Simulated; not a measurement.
# NiHg: strain energy, fitted

NiHg, Pm-3m, a = 3.089 Å. The structure is a COD entry; whether it is the stable form wasn't checked. The program: PBEsol, PAW, 420 eV, Γ-centred 14×14×14 mesh on 2 atoms, Gaussian smearing 0.10 eV; no spin polarisation. Series: uniaxial strain along a, with b, c and atoms relaxed; x is the strain in per cent. y is the free energy over the unstrained cell, V0 = 14.737 Å³/atom.

```
x (%) y (meV/atom)
 -6.0             ?
 -4.0          1.16
 -2.0          0.30
  0.0          0.00
  2.0          0.19
  4.0          0.72
  6.0          1.65
```

Problem. Fit y = c2 x² + c3 x³ to the other rows, turn c2 into a modulus, and predict the missing energy.

Solution. Least squares on the rows shown. y = 0.06098 x² − 0.002671 x³. In eV per unit strain² c2 is 0.6098; this is Young's modulus along the axis (E = ½ Y V0 ε²): 2 × 0.6098 × 160.2 / (14.737) = 13.3 GPa. With a term in x⁴ added, the coefficient of x² becomes 0.05388, 12 % less, which shows how far this figure hangs on the form. At x = -6.0 the fit asked for gives 2.77 meV/atom. The run gave 3.56 meV/atom, so the fit is 0.79 meV/atom too low, 22 % of the span of the series, against an rms of 0.05 meV/atom on the fitted rows. The row lies outside the fitted range. With a term in x⁴ added, a fit to the same known rows predicts 3.12 meV/atom, which recovers part of the miss; the known rows don't hold the rest.

Spin polarisation was left out, and a magnetic state may lie lower. Spin–orbit coupling is left out, which can shift energies with elements as heavy as these.

Wall-clock times with 2 atoms in the input, where recorded: PBEsol single point, 6.8 s; PBEsol cell relaxation (6 runs), 35 to 47 s each. They ran on one thread (processor not recorded). This isn't a like-for-like benchmark. The program was a development build.
